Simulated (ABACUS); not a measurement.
## RbCl: equation of state with PBE

RbCl:

```
Rb Cl
1.0
     3.93597    0.00000    0.00000
     0.00000    3.93597    0.00000
     0.00000    0.00000    3.93597
Rb Cl
1 1
Cartesian
  0.0000 0.0000 0.0000
  1.9680 1.9680 1.9680
```

Measurements of this composition are mostly on another form, of space group No. 225.

```
Program                                       : ABACUS 3.10.1
Task                                          : equation of state
Functional                                    : PBE
Potentials or basis                           : PseudoDojo NC SR 0.4.1 PBE standard
Cutoff                                        : 789 eV
Density cutoff                                : 3157 eV
Basis                                         : plane waves
k mesh                                        : 7 × 7 × 7
Occupations                                   : fermi-dirac, width 0.05 eV
Spin                                          : no spin polarisation
Radial cutoff of the potentials (pseudo_rcut) : 10 bohr
SCF threshold on the density                  : 1e-08
Max SCF steps                                 : 100
Eigensolver                                   : dav
Mixing                                        : broyden
Mixing share                                  : 0.7
Symmetry key                                  : 1
Bands                                         : 12
```

The equilibrium volume is 32.04 Å³/atom, the bulk modulus is 16.5 GPa and the pressure derivative of the bulk modulus is 4.9.

Energy against volume, from the lowest point:
| volume (Å³/atom) | energy (meV/atom) |
| --- | --- |
| 28.658 | 22.86 |
| 29.268 | 14.70 |
| 29.878 | 8.54 |
| 30.488 | 4.17 |
| 31.098 | 1.41 |
| 31.707 | 0.07 |
| 32.317 | 0.00 |

All runs of the series together: 17 s on 4 threads of Intel(R) Xeon(R) 6975P-C (Granite Rapids), with other jobs on the host.
